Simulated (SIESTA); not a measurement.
TiNb:

```xyz
2
Lattice="1.6410 -2.3180 0.0000 1.6410 2.3180 0.0000 0.0000 0.0000 4.6459" Properties=species:S:1:pos:R:3 pbc="T T T"
Nb    0.0000    0.0000    0.0000
Ti    1.6410    0.0000    2.3230
```

The cell comes from a database or a generator and needn't be the stable form of this composition.

Base run:

- Program: SIESTA 5.4.2
- Functional: PBEsol
- Potentials or basis: PseudoDojo 0.4 standard (PBEsol files)
- Basis: DZP (energy shift 0.003 Ry; two zetas on semicore shells)
- Grid cutoff: 800 Ry
- Energy shift: 0.003 Ry
- k mesh: 10 × 10 × 6
- Occupations: fermi-dirac, width 0.05 eV
- Spin: no spin polarisation

Its results: band gap on the k mesh none (metal or under the smearing width); pressure -4.9 GPa.

Task: The run is repeated on the same cell with these changes: functional from PBEsol to LDA; potentials or basis from PseudoDojo 0.4 standard (PBEsol files) to PseudoDojo 0.4 standard (LDA files). What comes out?

Result: Band gap on the k mesh none (metal or under the smearing width); pressure -9.1 GPa.

Caveats: the basis of atomic orbitals isn't converged, which shifts pressures, moduli and gaps.

Not every run made on this cell is shown here.

Wall times with 2 atoms in the input: LDA band structure, 88 s; PBEsol band structure, 98 s. They ran on one thread of Arm Neoverse V2. Launch command: `siesta TiNb.fdf > TiNb.out 2>&1`. This isn't a like-for-like benchmark. The hosts were shared, so the times are rough.
